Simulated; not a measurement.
Input and command of a calculation (plane waves; scalar-relativistic PAW potentials unless the input names others):

```yaml
crystal:
  lattice:
    - [3.1234812574, 0.0, 0.0]
    - [-1.5617406287, 2.7050141172, 0.0]
    - [0.0, 0.0, 18.2167682175]
  atoms:
    - { symbol: "N", position: [0.0, 0.0, 0.059403417] }
    - { symbol: Ta, position: [0.0, 0.0, 0.2554463648] }
    - { symbol: Ta, position: [0.6666666667, 0.3333333333, 0.108769013] }
    - { symbol: "N", position: [0.3333333333, 0.6666666667, 0.1842485723] }
    - { symbol: Ta, position: [0.3333333333, 0.6666666667, 0.3933117433] }
    - { symbol: "N", position: [0.6666666667, 0.3333333333, 0.3276206261] }
    - { symbol: Ta, position: [0.0, 0.0, 0.5233549234] }
    - { symbol: "N", position: [0.0, 0.0, 0.7324180944] }
    - { symbol: "N", position: [0.6666666667, 0.3333333333, 0.5890460406] }
    - { symbol: Ta, position: [0.3333333333, 0.6666666667, 0.6612203019] }
    - { symbol: "N", position: [0.3333333333, 0.6666666667, 0.8572632497] }
    - { symbol: Ta, position: [0.6666666667, 0.3333333333, 0.8078976537] }
basis:
  ecutwfc: 420
kpoints:
  mp_grid: { grid: [12, 12, 3] }
hamiltonian:
  xc: pbe
scf:
  max_iter: 60
output:
  forces: true
  eigenvalues: true
  stress: true
```

```bash
dft run input.yaml --threads 2 --pin off --max-ram 5120MiB --backend cpu --events-out ev --progress --plain --runs-dir out
```

Q: Will this input run?

A: The program refuses it, because of no occupation method (scf.occupations: {"method": "gaussian", "width": 0.1} → not typed). With the sound run's settings it is accepted.

Abridged log:
```
Error: YAML parse error: `scf.occupations.method` is required: fixed only where the cell keeps a band gap throughout the run, explicit beside scf.occupations.values (under evaluate: without them), else a smearing such as fermi_dirac (scf.occupations.width is optional; its entry in the input reference gives the default)
```